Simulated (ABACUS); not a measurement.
Mn3ZnN, 5 atoms in the cell. The typed cell holds 5 atoms: a = 3.902 Å, b = 3.902 Å, c = 3.902 Å, α = 90.00°, β = 90.00°, γ = 90.00°.  The cell isn't the ideal one: atoms moved at random, drawn with an rms of 0.05 Å.

* Program: ABACUS 3.10.1
* Task: single point
* Functional: PBE
* Potentials or basis: PseudoDojo NC SR 0.4.1 PBE standard
* Cutoff: 1320 eV
* Density cutoff: 5279 eV
* Basis: plane waves
* k mesh: 7 × 7 × 7
* Occupations: fermi-dirac, width 0.05 eV
* Spin: collinear spin, ferromagnetic start
* Starting moments: [0.0, 4.0, 4.0, 4.0, 0.0] μB
* Radial cutoff of the potentials (pseudo_rcut): 10 bohr
* SCF threshold on the density: 1e-08
* Max SCF steps: 100
* Eigensolver: dav
* Mixing: broyden
* Mixing share: 0.4
* Symmetry key: 1

Potentials or basis: PseudoDojo NC SR 0.4.1 PBE standard, plane waves.

Command:

```sh
$ OMP_NUM_THREADS=1 mpirun -np 4 abacus > log
```

Hardware: 4 MPI ranks on AMD EPYC 9R45 96-Core Processor (Zen 5), with other jobs on the host.

Q: How long does it take, and how much memory?

A: Wall time 4.3 min on 4 MPI ranks on AMD EPYC 9R45 96-Core Processor (Zen 5) (shared host), peak memory 2.1 GiB a rank. Counts: scf iterations 13, k points 172, bands 48, ranks 4.
